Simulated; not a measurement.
The system is SnS.

```
CELL_PARAMETERS angstrom
0.00000 2.90000 2.90000
2.90000 0.00000 2.90000
2.90000 2.90000 0.00000
ATOMIC_POSITIONS crystal
Sn 0.50000 0.50000 0.50000
S 0.00000 0.00000 0.00000
```

Measurements of this composition are mostly on another form, of space group No. 62.

- Program: an electronic-structure code
- Task: relaxation of cell and atoms
- Functional: PBEsol
- Dispersion: D3(BJ)
- Potentials or basis: built-in PAW
- Cutoff: 420 eV (not typed: the program's choice for these potentials)
- k mesh: 8 × 8 × 8
- Occupations: fermi-dirac, width 0.05 eV
- Spin: no spin polarisation

At the start: volume 24.39 Å³/atom.

Where does the relaxation end?

It ends after 5 steps and the volume is 22.81 Å³/atom (-6.5 %); space group Fm-3m (No. 225, to 0.05 Å).

Step by step:
```csv
step,energy change (eV),largest force (eV/Å),volume (Å³)
1,0.0000,0.0000,48.78
2,-0.0272,0.0000,43.91
3,-0.0406,0.0000,45.79
4,-0.0408,0.0000,45.62
5,-0.0403,0.0000,45.62
```

Final structure:
```
Sn S
1.0
     0.00000    2.83605    2.83605
     2.83605    0.00000    2.83605
     2.83605    2.83605    0.00000
Sn S
1 1
Direct
  0.50000 0.50000 0.50000
  0.00000 0.00000 0.00000
```

Caveat: the plane-wave basis is chosen anew once the cell has moved, so the energies of steps on either side of that aren't comparable; the PAW data sets come from PBE, with cores solved anew for the run's functional, which leaves a small shift of forces and pressure.

Cost: the PBEsol+D3(BJ) cell relaxation behind this (2 atoms in its input) needed 2.1 s (wall time) on 2 threads of Intel Xeon 6975P-C (Granite Rapids), with a peak memory of 0.36 GiB. Command: `dft run input.yaml --threads 2 --pin off --max-ram 5632MiB --backend cpu --events-out ev --progress --plain --runs-dir out`. The host was shared, and the program was a development build.
